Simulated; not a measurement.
# SrCl2 with an Sr vacancy: which input changes reach the field gradients?

Cell: a supercell of SrCl2 (fluorite type, Fm-3m) built from an entry of the Crystallography Open Database (COD), with all atoms left at the host's positions.

```cif
data_Sr7Cl16
_symmetry_space_group_name_H-M 'Fm-3m'
_symmetry_Int_Tables_number 225
_cell_length_a 13.9420
_cell_length_b 13.9420
_cell_length_c 13.9420
_cell_angle_alpha 90.000
_cell_angle_beta 90.000
_cell_angle_gamma 90.000
loop_
_atom_site_label
_atom_site_type_symbol
_atom_site_symmetry_multiplicity
_atom_site_Wyckoff_symbol
_atom_site_fract_x
_atom_site_fract_y
_atom_site_fract_z
Sr1 Sr 24 d 0.2500 0.2500 0.0000
Sr7 Sr 4 b 0.5000 0.5000 0.5000
Cl8 Cl 32 f 0.1250 0.1250 0.1250
Cl11 Cl 32 f 0.6250 0.3750 0.3750
```

One atom of each set is listed; the run and its k-mesh use a cell of 23 atoms with edges of 9.86, 9.86, 9.86 Å.

Reference run. Computed with an electronic-structure code: DFT, PBE, plane waves and PAW, scalar-relativistic, 420 eV cutoff, Γ-centred 3×3×3 k-points, Fermi–Dirac smearing 0.01 eV, cell charge -2.

It gives V_zz (10²¹ V/m²) Cl8 -3.71 (η 0.00), Sr1 2.06 (η 0.74), among others. Each of these runs changes the input as listed (caps on SCF iterations aside):

A. hamiltonian.xc: pbe → rpbe
B. scf.NELM: not typed → 400

**Question.** How does each run end, and how far do the gradients move?

**Answer.** 

```
run  Cl8 V_zz (η)  Sr1 V_zz (η)  largest change of a gradient tensor, all atoms                           note
  A  -3.73 (0.00)   2.03 (0.75)                                            0.03                      converged
  B             –             –                                               –  refused: unknown field `NELM`
```

Run A moves a gradient tensor by up to 0.03, on Cl11 (V_zz from 0.17 to 0.19); against its own size the tensor moves most on Sr1 among sites above 0.3 (by 0.03, V_zz from 2.06 to 2.03). Run B holds a keyword of another program.

On the reference run: The defect repeats with the cell of 23 atoms, so it feels its images: sites between two images don't show the values beside a lone defect, and zeros or small values of η there can come from the images' arrangement. A uniform background compensates the cell's charge. Without spin–orbit coupling (the program notes it for Sr) the gradients can shift by some per cent, and by up to a factor of two, as the program warns. The neighbours have not yet relaxed around the defect (largest force 0.42 eV/Å), so a real crystal will differ.
